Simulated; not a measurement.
**KCl with Se replacing Cl: Gradients around a point defect**

Defect: Se replacing Cl, cell charge -1, 32 atoms; a supercell of KCl (CsCl type, Pm-3m) built from a Materials Project structure (computed, not necessarily an observed phase), with all atoms left at the host's positions.

Space group Fm-3m (No. 225); a = 15.3568 Å.

```
site  Wyckoff  site symmetry       x       y       z
  K1      32f            .3m  0.3750  0.8750  0.8750
  K6      32f            .3m  0.6250  0.1250  0.3750
  Se       4b           m-3m  0.5000  0.0000  0.0000
Cl18      24d           m.mm  0.5000  0.2500  0.2500
Cl21       8c           -43m  0.7500  0.2500  0.2500
Cl24      24e           4m.m  0.7500  0.5000  0.5000
Cl28       4a           m-3m  0.0000  0.5000  0.5000
```

One atom of each set is listed; the run and its k-mesh use a cell of 32 atoms with edges of 10.86, 10.86, 10.86 Å.

Method: Kohn–Sham DFT, PBE, plane waves and PAW, scalar-relativistic, 420 eV cutoff, Γ-centred 2×2×2 k-points, Fermi–Dirac smearing 0.01 eV, cell charge -1.

Conventions: |V_zz| ≥ |V_yy| ≥ |V_xx|, η = (V_xx − V_yy)/V_zz, C_Q = eQV_zz/h.

Moments used: Q(39K) = 60.30 mb; Q(35Cl) = -81.12 mb. A dash for C_Q marks nuclei without such a moment.

(1) What gradients do the nuclei at and around the defect feel?

Answers

(1) The run is not spin-polarised.

```tsv
site	atoms alike	distance (Å)	V_zz (10²¹ V/m²)	η	C_Q (MHz)
Se	1	0.00	0.00	–	–
K1	8	3.32	-1.33	0.00	-1.94
Cl24	6	3.84	-1.26	0.00	2.48
Cl18	6	5.43	-0.63	0.12	1.23
K6	8	6.37	0.095	0.00	0.139
Cl21	2	6.65	0.00	–	0
Cl28	1	7.68	0.00	–	0
```

In the pure host every site is cubic and has no gradient, so all of these come from the defect and its images.

The impurity has 8 K at 3.32 Å.

The defect repeats with the cell of 32 atoms, so it feels its images. Cl18, K6, Cl21 and Cl28 lie about as near to a second image as to the first, so V_zz and η there (zeros too) aren't those beside a lone defect. A uniform background compensates the cell's charge. The neighbours have not yet relaxed around the defect (largest force 0.41 eV/Å), and relaxing can change the values around it severalfold.

Hardware: 1 thread of Arm Neoverse V1 (aarch64; 28 cores open to the job, memory cap 3.0 GiB, no GPU), a shared host with a load of 1.0 a core. Wall time 63 s, CPU time 63 s, peak memory 1.3 GiB.
